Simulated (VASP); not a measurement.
Wanted: the native input for a VASP 6.6.1 run.

```yaml
Task: relaxation of cell and atoms
Functional: PBE
Potentials_or_basis: VASP PAW PBE potentials, release 64 (Ga_d, P)
Cutoff: 600 eV
k_mesh: 8 × 8 × 4
Occupations: fermi-dirac, width 0.05 eV
Spin: no spin polarisation
Further_INCAR_settings: ALGO = Normal; EDIFF = 1e-07; IBRION = 2; EDIFFG = -0.01; NSW = 60; ISIF = 3
```

The structure of GaP lies in POSCAR:

```
GaP
1.0
    3.8417188846      0.0000000000      0.0000000000
   -1.9208594423      3.3270261483      0.0000000000
    0.0000000000      0.0000000000      6.3329327300
Ga P
2 2
Direct
    0.3333333333      0.6666666667      0.0000544900
    0.6666666667      0.3333333333      0.5000544900
    0.3333333333      0.6666666667      0.3739455100
    0.6666666667      0.3333333333      0.8739455100
```

Measurements of this composition are mostly on another form, of space group No. 216.

These files were run (other wordings do the same):

INCAR

```
SYSTEM = GaP
  PREC = Accurate
  ENCUT = 600
  EDIFF = 1E-7
  ISMEAR = -1
  SIGMA = 0.05
  LREAL = .False.
  LASPH = .True.
  NELM = 80
  ALGO = Normal
  ISIF = 3
  LWAVE = .False.
  LCHARG = .False.
  GGA = PE
  IBRION = 2
  NSW = 60
  EDIFFG = -0.01
```

KPOINTS

```
Automatic mesh
0
Gamma
  8 8 4
  0 0 0
```

Potentials or basis: VASP PAW PBE potentials, release 64 (Ga_d, P).

The run is started by

```console
$ cat potpaw_PBE.64/Ga_d/POTCAR potpaw_PBE.64/P/POTCAR > POTCAR
$ mpirun -np 1 vasp_std > vasp.out
```

Results of the run:

```yaml
Relaxed_volume: 20.85 Å³/atom
Relaxed_cell: a = 3.881 Å, b = 3.881 Å, c = 6.396 Å, α = 90.00°, β = 90.00°, γ = 120.00°
Space_group_after_relaxing_to_0.05_Å: P6_3mc (No. 186)
Energy_gained_by_relaxing: 4.6 meV/atom
Ionic_steps: 3
Pressure_after_relaxing: 0.0 GPa
Largest_force_after_relaxing: 0.010 eV/Å
Band_gap_on_the_k_mesh: 1.29 eV, direct
```

Run time: 3.1 min on 1 thread of Intel(R) Xeon(R) Platinum 8375C CPU @ 2.90GHz (Ice Lake), on a shared host, peak memory 0.25 GiB.
